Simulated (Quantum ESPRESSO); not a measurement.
**PbO (Litharge): equation of state with LDA**

Crystal: PbO (Litharge).

```
CELL_PARAMETERS angstrom
3.99000 0.00000 0.00000
0.00000 3.99000 0.00000
0.00000 0.00000 5.01000
ATOMIC_POSITIONS crystal
Pb 0.50000 0.00000 0.76000
Pb 0.00000 0.50000 0.24000
O 0.50000 0.50000 0.00000
O 0.00000 0.00000 0.00000
```

```json
{
  "Program": "Quantum ESPRESSO 7.5",
  "Task": "equation of state",
  "Functional": "LDA",
  "Potentials or basis": "PseudoDojo 0.4.1 SR LDA standard",
  "Cutoff": "1143 eV",
  "Density cutoff": "4572 eV",
  "k mesh": "7 × 7 × 6",
  "Occupations": "fermi-dirac, width 0.05 eV",
  "Spin": "no spin polarisation",
  "Form of the LDA correlation": "PW92",
  "Mixing beta": "0.5",
  "Most SCF iterations": "120",
  "SCF threshold": "8e-10 Ry"
}
```

- Equilibrium volume: 19.19 Å³/atom
- Bulk modulus at fixed shape and positions: 92 GPa
- Pressure derivative of the bulk modulus: 4.6

Energy against volume, from the lowest point:
```tsv
volume (Å³/atom)	energy (meV/atom)
18.744	3.04
19.142	0.00
19.541	1.79
19.940	7.89
20.339	17.83
20.738	31.19
21.136	47.59
```

All runs of the series together: 15 min on 1 thread of Arm Neoverse V1, with other jobs on the host.

Caveat: the cell was scaled at fixed shape and fractional positions, which overstates the stiffness of a crystal with free parameters, most of all of layers and chains. The run has no spin-orbit coupling, so splittings on Pb are missing.
